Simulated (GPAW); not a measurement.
# BAs (F-43m) in GPAW: further runs

One crystal, BAs, is run at these levels: revPBE, BLYP, r2SCAN; tasks: equation of state.

All numbers are computed with GPAW 26.7.0; they aren't measurements. Logs are shortened: lines on timing, memory, paths and dates and some standing lists are left out, and cuts for length are marked. The log counts tension as positive stress, the text compression.

**Experimental background.**

From “Basic Physical Properties of Cubic Boron Arsenide”, 2019, arxiv:1911.11281, for a bulk crystal of BAs: bulk modulus 148 GPa.

The results are compared with them further down.

## Step 1: The crystal as given

It takes space group F-43m (No. 216, cubic). The conventional cell has a = 4.777 Å, b = 4.777 Å, c = 4.777 Å, α = 90.00°, β = 90.00°, γ = 90.00°. As (site symmetry -43m) has 4 B at 2.07 Å as nearest neighbours. Around B (site symmetry -43m) lie 4 As at 2.07 Å.

## Step 2: Equation of state, revPBE

run.py

```python
import spglib
from ase import Atoms
from ase.eos import EquationOfState
from ase.io import Trajectory, read
from ase.units import GPa
from gpaw import GPAW, PW

atoms = read('BAs.cif')
cell, positions, numbers = spglib.find_primitive(
    (atoms.cell[:], atoms.get_scaled_positions(), atoms.numbers), symprec=1e-4)
atoms = Atoms(numbers, cell=cell, scaled_positions=positions, pbc=True)

traj = Trajectory('eos.traj', 'w')
volumes, energies = [], []
for x in [0.94, 0.96, 0.98, 1.0, 1.02, 1.04, 1.06]:
    a = atoms.copy()
    a.set_cell(atoms.cell * x**(1 / 3), scale_atoms=True)
    calc = GPAW(mode=PW(800),
                xc='revPBE',
                kpts={'size': (8, 8, 8), 'gamma': True},
                occupations={'name': 'fermi-dirac', 'width': 0.05},
                nbands=11,
                convergence={'density': 1e-05, 'energy': 1e-05},
                maxiter=150,
                txt=f'eos-{x:.2f}.txt')
    a.calc = calc
    energies.append(a.get_potential_energy(force_consistent=True))
    volumes.append(a.get_volume())
    p = -a.get_stress()[:3].mean() / GPa
    calc.write(f'eos-{x:.2f}.gpw')
    traj.write(a)
    print(f'{x:.2f} {volumes[-1]:10.4f} A^3 {energies[-1]:14.6f} eV {p:9.3f} GPa', flush=True)

v0, e0, B = EquationOfState(volumes, energies, eos='birchmurnaghan').fit()
print(f'V0 = {v0:.4f} A^3, E0 = {e0:.6f} eV, B0 = {B / GPa:.2f} GPa')
```

BAs.cif

```cif
data_BAs
_cell_length_a 4.77700000
_cell_length_b 4.77700000
_cell_length_c 4.77700000
_cell_angle_alpha 90.00000000
_cell_angle_beta 90.00000000
_cell_angle_gamma 90.00000000
_space_group_name_H-M_alt 'F-43m'
_space_group_name_Hall 'F -4 2 3'
_space_group_IT_number 216
loop_
_space_group_symop_operation_xyz
'x,y,z'
'y,-x,-z'
'-x,-y,z'
'-y,x,-z'
'x,-y,-z'
'y,x,z'
'-x,y,-z'
'-y,-x,z'
'z,x,y'
'-z,y,-x'
'z,-x,-y'
'-z,-y,x'
'-z,x,-y'
'z,y,x'
'-z,-x,y'
'z,-y,-x'
'y,z,x'
'-x,-z,y'
'-y,z,-x'
'x,-z,-y'
'-y,-z,x'
'x,z,y'
'y,-z,-x'
'-x,z,-y'
'x,y+1/2,z+1/2'
'y,-x+1/2,-z+1/2'
'-x,-y+1/2,z+1/2'
'-y,x+1/2,-z+1/2'
'x,-y+1/2,-z+1/2'
'y,x+1/2,z+1/2'
'-x,y+1/2,-z+1/2'
'-y,-x+1/2,z+1/2'
'z,x+1/2,y+1/2'
'-z,y+1/2,-x+1/2'
'z,-x+1/2,-y+1/2'
'-z,-y+1/2,x+1/2'
'-z,x+1/2,-y+1/2'
'z,y+1/2,x+1/2'
'-z,-x+1/2,y+1/2'
'z,-y+1/2,-x+1/2'
'y,z+1/2,x+1/2'
'-x,-z+1/2,y+1/2'
'-y,z+1/2,-x+1/2'
'x,-z+1/2,-y+1/2'
'-y,-z+1/2,x+1/2'
'x,z+1/2,y+1/2'
'y,-z+1/2,-x+1/2'
'-x,z+1/2,-y+1/2'
'x+1/2,y,z+1/2'
'y+1/2,-x,-z+1/2'
'-x+1/2,-y,z+1/2'
'-y+1/2,x,-z+1/2'
'x+1/2,-y,-z+1/2'
'y+1/2,x,z+1/2'
'-x+1/2,y,-z+1/2'
'-y+1/2,-x,z+1/2'
'z+1/2,x,y+1/2'
'-z+1/2,y,-x+1/2'
'z+1/2,-x,-y+1/2'
'-z+1/2,-y,x+1/2'
'-z+1/2,x,-y+1/2'
'z+1/2,y,x+1/2'
'-z+1/2,-x,y+1/2'
'z+1/2,-y,-x+1/2'
'y+1/2,z,x+1/2'
'-x+1/2,-z,y+1/2'
'-y+1/2,z,-x+1/2'
'x+1/2,-z,-y+1/2'
'-y+1/2,-z,x+1/2'
'x+1/2,z,y+1/2'
'y+1/2,-z,-x+1/2'
'-x+1/2,z,-y+1/2'
'x+1/2,y+1/2,z'
'y+1/2,-x+1/2,-z'
'-x+1/2,-y+1/2,z'
'-y+1/2,x+1/2,-z'
'x+1/2,-y+1/2,-z'
'y+1/2,x+1/2,z'
'-x+1/2,y+1/2,-z'
'-y+1/2,-x+1/2,z'
'z+1/2,x+1/2,y'
'-z+1/2,y+1/2,-x'
'z+1/2,-x+1/2,-y'
'-z+1/2,-y+1/2,x'
'-z+1/2,x+1/2,-y'
'z+1/2,y+1/2,x'
'-z+1/2,-x+1/2,y'
'z+1/2,-y+1/2,-x'
'y+1/2,z+1/2,x'
'-x+1/2,-z+1/2,y'
'-y+1/2,z+1/2,-x'
'x+1/2,-z+1/2,-y'
'-y+1/2,-z+1/2,x'
'x+1/2,z+1/2,y'
'y+1/2,-z+1/2,-x'
'-x+1/2,z+1/2,-y'
loop_
_atom_site_label
_atom_site_type_symbol
_atom_site_symmetry_multiplicity
_atom_site_Wyckoff_symbol
_atom_site_fract_x
_atom_site_fract_y
_atom_site_fract_z
_atom_site_occupancy
As1 As 4 c 0.2500000000 0.2500000000 0.2500000000 1
B1 B 4 a 0.0000000000 0.0000000000 0.0000000000 1
```

Potentials or basis: the program's PAW data sets (release 1.2.1) made for this functional, pw.

Run with:

```console
$ OMP_NUM_THREADS=1 python run.py
```

The program printed:

```text
__  _  _
 | _ |_)|_||  |
 |__||  | ||/\| - 26.7.0

Input parameters:
  mode=PW(ecut=800.0),
  convergence={'density': 1e-05, 'energy': 1e-05},
  kpts=MonkhorstPack(size=(8, 8, 8), gamma=True),
  maxiter=150,
  nbands=11,
  occupations=Occupations(name='fermi-dirac', width=0.05),
  xc=XC(name='revPBE')

Diagonalizing LCAO Hamiltonian
Converting LCAO to pw mode

           As

       B

Atoms  # Å, Bohr magnetons
|   | symbol |        x |        y |        z |    initial magnetic moments |
|---|--------|----------|----------|----------|-----------------------------|
| 0 |     As | 1.169871 | 1.169871 | 1.169871 | ( 0.0000,  0.0000,  0.0000) |
| 1 |      B | 0.000000 | 0.000000 | 0.000000 | ( 0.0000,  0.0000,  0.0000) |

Unit cell  # Å
| periodic |        x |        y |        z |  lengths |    angles |
|----------|----------|----------|----------|----------|-----------|
|      yes | 0.000000 | 2.339741 | 2.339741 | 3.308894 | 60.000000 |
|      yes | 2.339741 | 0.000000 | 2.339741 | 3.308894 | 60.000000 |
|      yes | 2.339741 | 2.339741 | 0.000000 | 3.308894 | 60.000000 |

Number of symmetries: 24
Symmetry operations  # r_c * U_cc + t_c -> r_c
|    | kind |            matrix            |
|----|------|------------------------------|
|  0 |  E   |  1, 0, 0,  0, 1, 0,  0, 0, 1 |
|  1 |  σ   |  1, 0, 0,  0, 0, 1,  0, 1, 0 |
|  2 |  σ   |  1, 0,-1,  0, 1,-1,  0, 0,-1 |
|  3 |  C3  |  1, 0,-1,  0, 0,-1,  0, 1,-1 |
|  4 |  C3  |  1,-1, 0,  0,-1, 1,  0,-1, 0 |
|  5 |  σ   |  1,-1, 0,  0,-1, 0,  0,-1, 1 |
|  6 |  σ   |  0, 1, 0,  1, 0, 0,  0, 0, 1 |
|  7 |  C3  |  0, 1, 0,  0, 0, 1,  1, 0, 0 |
|  8 |  C2  |  0, 1,-1,  1, 0,-1,  0, 0,-1 |
|  9 |  S4  |  0, 1,-1,  0, 0,-1,  1, 0,-1 |
| 10 |  C3  |  0, 0, 1,  1, 0, 0,  0, 1, 0 |
| 11 |  σ   |  0, 0, 1,  0, 1, 0,  1, 0, 0 |
| 12 |  S4  |  0, 0,-1,  1, 0,-1,  0, 1,-1 |
| 13 |  C3  |  0, 0,-1,  0, 1,-1,  1, 0,-1 |
| 14 |  S4  |  0,-1, 1,  1,-1, 0,  0,-1, 0 |
| 15 |  C2  |  0,-1, 1,  0,-1, 0,  1,-1, 0 |
| 16 |  C3  |  0,-1, 0,  1,-1, 0,  0,-1, 1 |
| 17 |  S4  |  0,-1, 0,  0,-1, 1,  1,-1, 0 |
| 18 |  S4  | -1, 1, 0, -1, 0, 1, -1, 0, 0 |
| 19 |  C3  | -1, 1, 0, -1, 0, 0, -1, 0, 1 |
| 20 |  C3  | -1, 0, 1, -1, 1, 0, -1, 0, 0 |
| 21 |  S4  | -1, 0, 1, -1, 0, 0, -1, 1, 0 |
| 22 |  σ   | -1, 0, 0, -1, 1, 0, -1, 0, 1 |
| 23 |  C2  | -1, 0, 0, -1, 0, 1, -1, 1, 0 |

BZ-sampling:
  Number of BZ points: 512
  Number of IBZ points: 29

  Monkhorst-Pack size: [8, 8, 8]
  Monkhorst-Pack shift: [0.0625, 0.0625, 0.0625]

K-points  # in reciprocal-cell coordinates
|     |                                coordinates |     weight |
|-----|--------------------------------------------|------------|
|   0 | (  0.00000000,   0.00000000,   0.00000000) | 0.00195312 |
|   1 | (  0.12500000,   0.12500000,   0.00000000) | 0.01171875 |
|   2 | (  0.12500000,   0.12500000,   0.12500000) | 0.01562500 |
|   3 | (  0.25000000,   0.12500000,   0.12500000) | 0.02343750 |
|   4 | (  0.25000000,   0.25000000,   0.00000000) | 0.01171875 |
|   5 | (  0.25000000,   0.25000000,   0.12500000) | 0.04687500 |
|   6 | (  0.25000000,   0.25000000,   0.25000000) | 0.01562500 |
|   7 | (  0.37500000,   0.25000000,  -0.37500000) | 0.04687500 |
|   8 | (  0.37500000,   0.25000000,   0.12500000) | 0.04687500 |
|   9 | (  0.37500000,   0.25000000,   0.25000000) | 0.04687500 |
| ... |                                            |            |
|  28 | (  0.50000000,   0.50000000,   0.50000000) | 0.00781250 |

Plane wave coefficients: 1363
Cutoff: 800.0 eV

Spin-components: 1 (collinear spins)
Bands:           11
Projectors:      10
Spin-degeneracy: 2
Datatype:        complex128

Parallelization:
  kpt:    1
  domain: 1
  band:   1

Density:
  Valence electrons: 8.0
  Components: 1
  Grid points: [24 24 24]
  Charge: 0.0  # |e|

Potential:
  Grid points: [24 24 24]

species:
  As:
    name:    Arsenic
    Z:       33.0
    valence: 5
    core:    28
    charge:  0.0  # [|e|]
    compensation charges:
      type: gauss
      rc: 0.33  # [Å]
      lmax: 2
    cutoffs:
      filter: 1.87  # [Å]
      core: 2.96  # [Å]
    projectors
    | kind |    occ | energy [eV] | rcut [Å] |
    |------|--------|-------------|----------|
    |   4s |  2.000 |     -14.425 |    1.058 |
    |   4p |  3.000 |      -5.155 |    1.058 |
    |    s |        |      12.786 |    1.058 |
    |    p |        |      22.056 |    1.058 |
    |    d |        |       0.000 |    1.058 |

    Using partial waves for As as LCAO basis

  B:
    name:    Boron
    Z:       5.0
    valence: 3
    core:    2
    charge:  0.0  # [|e|]
    compensation charges:
      type: gauss
      rc: 0.20  # [Å]
      lmax: 2
    cutoffs:
      filter: 1.14  # [Å]
      core: 1.38  # [Å]
    projectors
    | kind |    occ | energy [eV] | rcut [Å] |
    |------|--------|-------------|----------|
    |   2s |  2.000 |      -9.465 |    0.635 |
    |   2p |  1.000 |      -3.568 |    0.635 |
    |    s |        |      17.746 |    0.635 |
    |    p |        |      23.644 |    0.635 |
    |    d |        |       0.000 |    0.635 |

    Using partial waves for B as LCAO basis

Reference energy: -62178.080768  # eV

eigensolver:
  PPCG
  Converge bands: occupied
  niter=2

density mixing:
  MSR1-Mixer
  Pratt-step length: 0.05
  Maximum mixing coefficient: 0.75
  Old densities: 10
  SVD Regularization: 0.005
  Good broyden scale: 1.0
  Trust region scale: 1.0
  Backstep threshold: 4.0
  History deletion threshold: 6.0
  Fourier metric: weight=20.0, sigma=0.015

occupation numbers:
  Fermi-Dirac:
    width: 0.0500  # eV

poisson solver:
  ecut: 6400.0  # eV

xc functional:
  name: revPBE with 2 nearest neighbor stencil

convergence criteria:
- Maximum integral of absolute [dens]ity change: 1e-05 electrons / valence electron
- Maximum [total energy] change in last 3 cyles: 1e-05 eV / valence electron
- Maximum integral of absolute [eigenst]ate change: 4e-08 eV^2 / valence electron
maximum number of iterations: 150

SCF iterations
|iter     | |      energy | eigst |  dens |
|---------|-|-------------|-------|-------|
|iter:   1| |  -11.286008 | -0.26 |       |
|iter:   2| |  -11.155904 | -2.33 | -0.70 |
|iter:   3| |  -10.637922 | -1.63 | -0.74 |
|iter:   4| |  -10.637195 | -3.04 | -1.44 |
|iter:   5| |  -10.638308 | -3.87 | -1.88 |
|iter:   6| |  -10.638376 | -5.60 | -2.63 |
|iter:   7| |  -10.638377c| -7.38 | -3.54 |
|iter:   8| |  -10.638378c| -8.26c| -4.06 |
|iter:   9| |  -10.638378c| -8.90c| -5.19c|

Converged in 9 steps
Energy contributions relative to reference atoms: (reference = -62178.080768)

Energy contributions:
  Kinetic:          27.565904
  Coulomb:         -23.799357
  Zero:             -0.012087
  External:          0.000000
  Xc:              -14.392838
  Entropy:          -0.000000
  Spinorbit:         0.000000
  ----------------------------
  Free energy:     -10.638378
  Extrapolated:    -10.638378

dipole moment: (-11.355953, -11.355953, -11.355953)  # |e|*Ang

Fermi level: 9.434
Eigenvalues  # (at kpt = [0.000, 0.000, 0.000])
| band index |      eig [eV] | occ [0-2] |
|------------|---------------|-----------|
|          0 |        -7.105 |     2.000 |
|          1 |         8.877 |     2.000 |
|          2 |         8.877 |     2.000 |
|          3 |         8.877 |     2.000 |
|          4 |        12.250 |     0.000 |
|          5 |        12.250 |     0.000 |
|          6 |        12.250 |     0.000 |
|          7 |        14.429 |     0.000 |
|          8 |        18.937 |     0.000 |
|          9 |        22.179 |     0.000 |
|         10 |        22.179 |     0.000 |

Gap: 1.150 eV
Transition (v -> c):
  (s=0, k=0, n=3, [0.00, 0.00, 0.00]) -> (s=0, k=12, n=4, [0.38, 0.38, 0.00])
Direct/indirect transitions are different
Direct gap: 3.373 eV
Transition at: (s=0, k=0, n=3, [0.00, 0.00, 0.00])

Stress tensor  # eV/Ang^3
|         x |         y |         z |
|-----------|-----------|-----------|
| -0.098138 | -0.000000 |  0.000000 |
| -0.000000 | -0.098138 |  0.000000 |
|  0.000000 |  0.000000 | -0.098138 |

# Writing to eos-0.94.gpw (mode='')
```

It took 73 s on 1 thread of Arm Neoverse V1, shared host; peak memory 0.23 GiB.

Results:

```yaml
Equilibrium_volume: 14.17 Å³/atom
Bulk_modulus: 127 GPa
Pressure_derivative_of_the_bulk_modulus: 4.1
```

Energy against volume, from the lowest point:
```
volume (Å³/atom)  energy (meV/atom)
          12.809              61.77
          13.081              38.13
          13.354              20.69
          13.626               8.88
          13.899               2.14
          14.171               0.00
          14.444               2.02
```

revPBE gives volumes clearly too large for solids.

## Step 3: Equation of state, BLYP

Changes to run.py since step 2:

```diff
@@ -1,3 +1 @@
-import spglib
-from ase import Atoms
 from ase.eos import EquationOfState
@@ -5,8 +3,7 @@
 from ase.units import GPa
-from gpaw import GPAW, PW
+from gpaw import GPAW, PW, setup_paths
 
-atoms = read('BAs.cif')
-cell, positions, numbers = spglib.find_primitive(
-    (atoms.cell[:], atoms.get_scaled_positions(), atoms.numbers), symprec=1e-4)
-atoms = Atoms(numbers, cell=cell, scaled_positions=positions, pbc=True)
+setup_paths.insert(0, '.')
+
+atoms = read('POSCAR')
 
@@ -18,3 +15,3 @@
     calc = GPAW(mode=PW(800),
-                xc='revPBE',
+                xc='BLYP',
                 kpts={'size': (8, 8, 8), 'gamma': True},
@@ -23,2 +20,3 @@
                 convergence={'density': 1e-05, 'energy': 1e-05},
+                eigensolver='davidson',
                 maxiter=150,
```

POSCAR

```
BAs
1.0
    0.0000000000      2.3885000000      2.3885000000
    2.3885000000      0.0000000000      2.3885000000
    2.3885000000      2.3885000000      0.0000000000
As B
1 1
Direct
    0.7500000000      0.7500000000      0.7500000000
    0.0000000000      0.0000000000      0.0000000000
```

Potentials or basis: PAW data sets generated in the run's folder for this functional, pw.

Run with:

```console
$ gpaw-setup -f BLYP As B
$ OMP_NUM_THREADS=1 python run.py
```

It took 66 s on 1 thread of Arm Neoverse V1, shared host; peak memory 0.21 GiB.

The run converged. Its results:

* Equilibrium volume: 14.50 Å³/atom (rough: see the caveat)
* Bulk modulus: 118 GPa (rough)

Energy against volume, from the lowest point:
```csv
volume (Å³/atom),energy (meV/atom)
12.809,89.59
13.081,60.74
13.354,38.20
13.626,21.38
13.899,9.71
14.171,2.74
14.444,0.00
```

Caveat: the minimum lies near or beyond the end of the volumes run.

## Step 4: Equation of state, r2SCAN

Changes to run.py since step 3:

```diff
@@ -1 +1,3 @@
+import spglib
+from ase import Atoms
 from ase.eos import EquationOfState
@@ -3,7 +5,8 @@
 from ase.units import GPa
-from gpaw import GPAW, PW, setup_paths
+from gpaw import GPAW, PW
 
-setup_paths.insert(0, '.')
-
-atoms = read('POSCAR')
+atoms = read('BAs.cif')
+cell, positions, numbers = spglib.find_primitive(
+    (atoms.cell[:], atoms.get_scaled_positions(), atoms.numbers), symprec=1e-4)
+atoms = Atoms(numbers, cell=cell, scaled_positions=positions, pbc=True)
 
@@ -15,3 +18,3 @@
     calc = GPAW(mode=PW(800),
-                xc='BLYP',
+                xc='MGGA_X_R2SCAN+MGGA_C_R2SCAN',
                 kpts={'size': (8, 8, 8), 'gamma': True},
@@ -20,3 +23,2 @@
                 convergence={'density': 1e-05, 'energy': 1e-05},
-                eigensolver='davidson',
                 maxiter=150,
```

BAs.cif is that of step 2.

Potentials or basis: GPAW PAW data sets (gpaw-data 1.2.1), pw.

Run with:

```console
$ OMP_NUM_THREADS=1 python run.py
```

It took 4 min on 1 thread of Arm Neoverse V1, shared host; peak memory 0.51 GiB.

The run converged. Its results:

```
Equilibrium volume : 13.71 Å³/atom (rough: see the caveat)
Bulk modulus       : 143 GPa (rough)
```

Energy against volume, from the lowest point:
| volume (Å³/atom) | energy (meV/atom) |
| --- | --- |
| 12.809 | 29.59 |
| 13.081 | 13.81 |
| 13.354 | 4.14 |
| 13.626 | 0.00 |
| 13.899 | 0.86 |
| 14.171 | 6.23 |
| 14.444 | 15.68 |

Caveat: the PAW data sets were made with another functional, which shifts forces and pressure a little.

## Step 5: Against experiment

Step 2. Against the measured bulk modulus of BAs, 148 GPa (quoted in “Basic Physical Properties of Cubic Boron Arsenide”, 2019, arxiv:1911.11281), the calculated 127 GPa is off by -14.1 %. The fit is for a static lattice scaled at fixed shape and fixed fractional positions.
